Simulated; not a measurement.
Crystal: GeSe2.

```
Se Ge
1.0
    -2.96832    2.96832    4.78565
     2.96832   -2.96832    4.78565
     2.96832    2.96832   -4.78565
Se Ge
4 2
Cartesian
  1.4842 1.4127 -1.1964
  1.4127 4.4525 1.1964
  1.5557 -1.4842 5.9821
  1.4842 1.5557 3.5892
  0.0000 0.0000 0.0000
  0.0000 2.9683 2.3928
```

The cell comes from a database or a generator and needn't be the stable form of this composition.

```yaml
Program: an electronic-structure code
Task: single point
Functional: PBE
Potentials_or_basis: built-in PAW
Cutoff: "420 eV (not typed: the program's choice for these potentials)"
k_mesh: 6 × 6 × 6
Occupations: fermi-dirac, width 0.05 eV
Spin: no spin polarisation
```

On this cell: pressure 2.1 GPa; largest force 0.293 eV/Å; band gap on the k mesh 1.66 eV, indirect (least direct gap 1.81 eV).

The same run follows on a disturbed copy (atoms moved at random, drawn with an rms of 0.05 Å):

```
CELL_PARAMETERS angstrom
-2.96832 2.96832 4.78565
2.96832 -2.96832 4.78565
2.96832 2.96832 -4.78565
ATOMIC_POSITIONS crystal
Se 0.10805 0.12243 0.49137
Se 0.87001 0.36223 0.97660
Se 0.38238 0.88526 0.01852
Se 0.63800 0.61721 0.51920
Ge 0.00093 0.00591 0.00784
Ge 0.74774 0.24252 0.49337
```

Task: What does the disturbed cell give?

Result: The energy moves by +14.3 meV/atom; pressure 2.7 GPa; largest force 0.800 eV/Å; band gap on the k mesh 1.51 eV, indirect (least direct gap 1.83 eV).

Forces in eV/Å, atoms in the order of the input:
```
Se  -0.326  0.541  0.365
Se   0.477  0.458 -0.395
Se  -0.319 -0.590 -0.435
Se   0.371 -0.497  0.379
Ge  -0.339  0.060  0.035
Ge   0.137  0.029  0.051
```

Stress tensor (GPa, compression positive):
```
 2.92  0.34 -0.17
 0.34  3.12 -0.07
-0.17 -0.07  2.11
```

A k mesh can miss the band edges.

Of two timed runs behind this (PBE single point; inputs of 6 atoms), the shorter took 13 s of wall time and the longer 34 s, on 2 threads of Intel Xeon at 2.7 GHz. Launch command: `dft run input.yaml --threads 2 --pin off --max-ram 5120MiB --backend cpu --events-out ev --progress --plain --runs-dir out`. The hosts were shared, and the program was a development build.
